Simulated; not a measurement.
## What a change of settings does to a run on MgTl

The cell is COD entry 1523145, as deposited and not checked against the literature; nothing was relaxed. It is an old determination, and later ones may differ.

First run: DFT, r2SCAN, PAW with the program's default frozen-core files, scalar-relativistic.

Command: `dft run input.yaml --threads 1 --pin off --max-ram 2048MiB --backend cpu --events-out ev --progress --plain --runs-dir out` The run took 8.4 s on 1 thread of Arm Neoverse V1, on a shared host, peak memory 0.41 GiB.

```yaml
crystal:
  lattice:
    - [3.635, 0.0, 0.0]
    - [0.0, 3.635, 0.0]
    - [0.0, 0.0, 3.635]
  atoms:
    - { symbol: Mg, position: [0.0, 0.0, 0.0] }
    - { symbol: Tl, position: [0.5, 0.5, 0.5] }
kpoints:
  mp_grid: { grid: [9, 9, 9] }
  band_path:
    path:
      - [0.0, 0.0, 0.0]
      - [0.0, 0.5, 0.0]
      - [0.5, 0.5, 0.0]
      - [0.0, 0.0, 0.0]
      - [0.5, 0.5, 0.5]
      - [0.0, 0.5, 0.0]
      - [0.5, 0.5, 0.5]
      - [0.5, 0.5, 0.0]
    npoints: 5
scf:
  occupations: { method: fermi_dirac, width: 0.05 }
hamiltonian:
  xc: r2scan
  pseudopotentials: { kind: paw }
output:
  forces: true
  stress: true
  eigenvalues: true
  efg: { contact_densities: true }
  write_density: true
  write_potential: true
  elf: true
  volumetric_format: npy
```

Result: converged; pressure -0.18 GPa; 6 SCF iterations.

No spin–orbit coupling, which matters for the heavy atoms here.

The input is then changed:

```diff
@@ -23,5 +23,5 @@
   occupations: { method: fermi_dirac, width: 0.05 }
 hamiltonian:
-  xc: r2scan
+  xc: revpbe
   pseudopotentials: { kind: paw }
 output:
```

(1) Predict the outcome of the changed run.

Results:

(1) It converged; pressure 2.71 GPa; 6 SCF iterations.
